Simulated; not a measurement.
Space group Im-3m (No. 229). a = 5.596 Å, b = 5.596 Å, c = 5.596 Å, α = 90.00°, β = 90.00°, γ = 90.00°
```tsv
atom	site	symmetry	x	y	z
Mn	2a	m-3m	0.0000	0.0000	0.0000
Ga	8c	.-3m	0.2500	0.2500	0.7500
```

Equation of state of this MnGa4 structure (not necessarily the ground state), with shape and atoms relaxed at each volume where symmetry leaves them free. It has no gap at any of these volumes. Theory: DFT PBE, scalar-relativistic, plane waves, PAW.

Settings: cutoff 420 eV, Γ-centred mesh 10×10×10 on the computed 5-atom cell, Gaussian smearing of 0.10 eV; collinear spin.

```
V (Å³/atom) E − E(largest V) (meV/atom) P (GPa)
     15.423                        50.86    15.77
     15.949                         7.58    10.77
     16.475                       -20.59     6.55
     17.001                       -36.03     3.01
     17.527                       -40.77     0.03
     18.052                       -36.55    -2.46
     18.578                       -24.90    -4.53
     19.279                         0.00    -6.77
```

Q: Fit a third-order Birch–Murnaghan equation to E(V).

A: V0 = 17.53 Å³/atom, B0 = 90 GPa, B0' = 4.9.

Only parallel moments were tried here.

Wall time of the runs with 5 atoms in the input, where recorded: PBE single point (7 runs), 67 to 76 s each on one thread of Intel Xeon at 2.5 GHz (Skylake/Cascade Lake); PBE cell relaxation, 4.3 min on one thread of Arm Neoverse N1. This isn't a like-for-like benchmark. The hosts were shared, so the times are rough. The program was a development build.
